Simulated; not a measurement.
The system is TlNi2S2.

```
Tl Ni S
1.0
    -1.89600    1.89600    6.38500
     1.89600   -1.89600    6.38500
     1.89600    1.89600   -6.38500
Tl Ni S
1 2 2
Cartesian
  0.0000 0.0000 0.0000
  1.8960 0.0000 3.1925
  0.0000 1.8960 3.1925
  0.0000 0.0000 8.1728
  0.0000 0.0000 4.5972
```

Base run:

- Program: an electronic-structure code
- Functional: PBE
- Potentials or basis: built-in PAW
- Cutoff: 420 eV (not typed: the program's choice for these potentials)
- k mesh: 10 × 10 × 10
- Occupations: fermi-dirac, width 0.05 eV
- Spin: no spin polarisation

Its results: band gap on the k mesh none (metal or under the smearing width); pressure -4.6 GPa; largest force 1.758 eV/Å.

**Question.** The run is repeated on the same cell with these changes: k mesh from 10 × 10 × 10 to 7 × 7 × 7; spin from no spin polarisation to non-collinear spin, random start. What comes out?

**Answer.** Band gap on the k mesh none (metal or under the smearing width); pressure -4.2 GPa; net moment 1.02 μB per cell; largest force 1.648 eV/Å.

Several settings changed at once, so the effect can't be laid on one alone.

Caveats: forces of over 1 eV/Å show positions far from the minimum, so gaps and moduli don't describe the material at rest; the starting moments weren't kept (some runs).

Cost: of two timed runs behind this (PBE single point; inputs of 5 atoms), the shorter needed 8.2 s of wall time and the longer 1.8 min, on 2 threads of Arm Neoverse V2. Launch command: `dft run input.yaml --threads 2 --pin off --max-ram 5632MiB --backend cpu --events-out ev --progress --plain --runs-dir out`. The hosts were shared, so the times are rough. The program was a development build.
